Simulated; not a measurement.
Hg: other elements on the same sites

Theory: DFT PBE, scalar-relativistic, plane waves, PAW. Run with 420 eV cutoff, 14×14×14 k-mesh, Gaussian smearing of 0.10 eV, no spin polarisation.

Starting point, cell and atoms relaxed:

```
Hg
1.0
     2.33027   -2.04303   -0.06441
     2.33027    2.04303   -0.06441
    -0.45141    0.00000    3.06724
Hg
1
Direct
  0.50000 0.50000 0.50000
```

Each substitution replaces an element on all its sites; cell and atoms are then relaxed within the symmetry of the start. The crystals needn't be the stable forms of their compositions. Lengths are those of the primitive cell. Mesh and smearing follow each crystal's size and gap, and all runs are without spin polarisation.

Spin-orbit coupling is left out, which matters for the bands and energies of heavy elements.

Task: Give the relaxed structure after Hg→Cd.

Result:
```
Cd
1.0
     2.73906   -1.61811   -0.60351
     2.73906    1.61811   -0.60351
    -1.27404    0.00000    2.85515
Cd
1
Direct
  0.50000 0.50000 0.50000
```
It takes space group R-3m (No. 166, trigonal). Conventional cell: a = 3.238 Å, b = 3.238 Å, c = 7.542 Å, α = 90.00°, β = 90.00°, γ = 120.00°. Cd (site symmetry -3m) has 12 Cd at 3.13 to 3.24 Å as nearest neighbours.

Timing: of two of the runs behind this (PBE cell relaxation), the shorter needed 3 min of wall time and the longer 3.1 min, on one thread (processor not recorded). Launch command of the longer: `dft run input.yaml --threads 1 --pin off --max-ram 1331MiB --backend cpu --events-out ev --progress --plain --runs-dir out`. The program was a development build.
